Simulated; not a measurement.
The guess for Te3Pt2 was made by a generator: random cell by space group and Wyckoff sites (R3, No. 146). The dimensions are guesses.

Space group R3:H (No. 146). a = 6.388 Å, b = 6.388 Å, c = 12.992 Å, α = 90.00°, β = 90.00°, γ = 120.00°
```json
{"atom": "Te", "site": "9b", "symmetry": "1", "x": "0.4174", "y": "0.9912", "z": "0.2221"}
{"atom": "Pt", "site": "3a", "symmetry": "3.", "x": "0.3333", "y": "0.6667", "z": "0.3792"}
{"atom": "Pt", "site": "3a", "symmetry": "3.", "x": "0.3333", "y": "0.6667", "z": "0.7911"}
```

Computed with an electronic-structure code, DFT PBE, scalar-relativistic, plane waves, PAW. Cutoff 420 eV, Gaussian smearing, Γ-centred meshes. Cell and atoms relax first on a coarse mesh and then on a finer one. In between, the cell is made exact in the group found at 0.06 Å. In metals the finer mesh still leaves noise of several meV/atom or more. The steps can't lower the symmetry of their start. No spin polarisation.

A guess keeps its type if space group and coordination stay and the shape of the cell changes little (axis ratios within about 15 %, angles within 6°); the volume may change.

Q: Does it keep its structure type, or change into something else?

A: It doesn't keep its type. The symmetry goes from R3 (No. 146) to R32 (No. 155). The volume per atom shrinks by 14.3 %, from 30.6 to 26.2 Å³. The shortest distance goes from 2.76 Å (Te–Pt) to 2.74 Å (Te–Pt). Counting neighbours within 15 % of an atom's shortest distance, the start has Pt 3/6, Te 3 and the end Pt 6, Te 4. In detail, at the end around Te lie 4 Pt at 2.74–2.82 Å; Pt is surrounded by 6 Te at 2.74–2.82 Å.

Space group R32:H (No. 155). a = 6.763 Å, b = 6.763 Å, c = 9.931 Å, α = 90.00°, β = 90.00°, γ = 120.00°
```tsv
atom	site	symmetry	x	y	z
Te	9e	.2	0.0357	0.3690	0.1667
Pt	6c	3.	0.3333	0.6667	0.9685
```

Formation energies are uncorrected and refer to the elements' standard structures at the same level.

Q: At what energy does it end?

A: −0.10 eV/atom.

The last run used a 6×6×6 mesh for its 5-atom cell and Gaussian smearing of 0.10 eV. Spin–orbit coupling, which can matter for Pt and Te, is left out. The reference form of Te is held partly by dispersion forces, which this level lacks. A structure relaxed within its symmetry needn't be a true minimum. Another cell of Te3Pt2 relaxed alike, in R-3m (a cell as deposited in COD), lies 273 meV/atom lower, so this cell isn't the stable form at this level.

In counts of neighbours, a slash parts the counts of unlike sites.

Wall times, where recorded: PBE single point (5 atoms), 13 s on one thread; PBE cell relaxation (3 runs, 5 to 10 atoms), 2.3 to 26 min each on 1 to 4 threads. They ran on Intel Xeon at 2.5 GHz (Skylake/Cascade Lake). Launch command of the longest: `dft run input.yaml --threads 4 --pin off --max-ram 8192MiB --backend cpu --events-out ev --progress --plain --runs-dir out`. Each time covers all that its run computed. The hosts were shared, and the program was a development build.
